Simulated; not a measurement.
A plane-wave DFT run (scalar-relativistic PAW potentials unless the input names others): input and command.

```yaml
crystal:
  lattice:
    - [0.0, 3.5710459629, 2.3211798759]
    - [3.5710459629, 0.0, 2.3211798759]
    - [3.5710459629, 3.5710459629, 0.0]
  atoms:
    - { symbol: In, position: [0.0, 0.0, 0.0] }
    - { symbol: As, position: [0.75, 0.75, 0.75] }
basis:
  ecutwfc: 420
  ecutrho_ratio: 2
kpoints:
  mp_grid: { grid: [18, 18, 18] }
hamiltonian:
  xc: pbe
scf:
  occupations: { method: gaussian, width: 0.15 }
  max_iter: 60
output:
  forces: true
  eigenvalues: true
  stress: true
```

```bash
dft run input.yaml --threads 1 --pin off --max-ram 2560MiB --backend cpu --events-out ev --progress --plain --runs-dir out
```

Abridged log:
```
Warning: basis.ecutrho_ratio = 2 (ecutrho = 840 eV) is below the records' recommended 1680 eV
Basis set: ecut = 420 eV, 1163 PW (Γ), exchange–correlation on 60×60×60 points (8 copies of the dense FFT grid, shifted against one another)
Bands: 18, of which v1, the nominal top of the filled ones, is band 14 counted from 1 (13 counted from 0)
Symmetry: 8 space group operations
k-points: 480 of 5832 (time reversal used)
SCF iter   1: F=—  HF=-10454.028071 eV  |F-HF|=—  |Δ(HF+E_count)|=         —  Δρ=1.52e-3  dr2=1.76e-3  ethr=1.77e-3  ⟨swp⟩=5.2  Hψ=40849  notcnv=0
SCF iter   2: F=—  HF=-10454.026859 eV  |F-HF|=—  |Δ(HF+E_count)|=   1.21e-3  Δρ=8.95e-4  dr2=6.92e-4  ethr=6.28e-6  ⟨swp⟩=2.0  Hψ=15395  notcnv=0
SCF iter   3: F=—  HF=-10454.026815 eV  |F-HF|=—  |Δ(HF+E_count)|=   4.43e-5  Δρ=3.59e-4  dr2=1.17e-4  ethr=2.47e-6  ⟨swp⟩=2.0  Hψ=15370  notcnv=0
SCF iter   4: F=—  HF=-10454.026792 eV  |F-HF|=—  |Δ(HF+E_count)|=   2.34e-5  Δρ=2.12e-4  dr2=3.11e-5  ethr=4.18e-7  ⟨swp⟩=2.0  Hψ=15261  notcnv=0
SCF iter   5: F=—  HF=-10454.026792 eV  |F-HF|=—  |Δ(HF+E_count)|=   1.41e-7  Δρ=1.12e-4  dr2=1.06e-5  ethr=1.11e-7  ⟨swp⟩=2.0  Hψ=15391  notcnv=0
SCF iter   6: F=—  HF=-10454.026795 eV  |F-HF|=—  |Δ(HF+E_count)|=   2.93e-6  Δρ=6.98e-5  dr2=1.79e-6  ethr=3.77e-8  ⟨swp⟩=2.0  Hψ=15376  notcnv=0
SCF iter   7: F=—  HF=-10454.026794 eV  |F-HF|=—  |Δ(HF+E_count)|=   4.60e-7  Δρ=1.73e-5  dr2=1.29e-7  ethr=6.40e-9  ⟨swp⟩=3.0  Hψ=16603  notcnv=0
SCF iter   8: F=-10454.026794 eV  HF=-10454.026794 eV  |F-HF|=2.62e-9  |Δ(HF+E_count)|=   1.28e-8  Δρ=3.44e-6  dr2=6.94e-9  ethr=3.57e-10  ⟨swp⟩=4.0  Hψ=28602  notcnv=0
SCF 1 converged in 8 iterations: F = -10454.026794 eV  dr2 = 6.94e-9
SCF converged after 8 iterations
Free energy (F): -10454.026794 eV
Harris-Foulkes:  -10454.026794 eV  (|F-HF|=2.62e-9)
Internal energy: -10454.021963 eV  (E = F + TS)
E sigma→0 (E₀):  -10454.024378 eV
Entropy (-TS):   -0.004832 eV (-2.416 meV/atom)
Fermi energy:    7.142342 eV
--- Forces (eV/Å), atoms counted from 1 ---
  atom   1  In     0.00000000     0.00000000     0.00000000
  atom   2  As     0.00000000     0.00000000     0.00000000
--- Stress (GPa, compression-positive) ---
       -4.946139       0.000000       0.000000
        0.000000      -4.946139       0.000000
        0.000000       0.000000       1.352041
  P = ⅓ Tr σ = -2.8467 GPa (-28.467 kbar)
settings of this run that can trade accuracy for cost: basis.ecutrho_ratio < 4. Do not mix this run's numbers with those of runs without the same settings; the input reference describes each key
```

One setting here is unusual or wrong in general: a density cutoff too low for products of the waves, which reach up to 4 times the waves' cutoff (basis.ecutrho_ratio: not typed → 2). For this cell it did little harm to the result: the run converged in 8 SCF iterations (reference: 8) with an energy at zero smearing 0.08 meV/atom below the reference's, pressure -2.85 GPa, largest force 0.000 eV/Å, no gap on the mesh. A reference run from the same start on usual settings converged with pressure -2.87 GPa, largest force 0.000 eV/Å, no gap on the mesh.

It took 19 s on 1 thread of AMD EPYC 9R45 96-Core Processor (Zen 5), on a shared host, peak memory 0.8 GiB.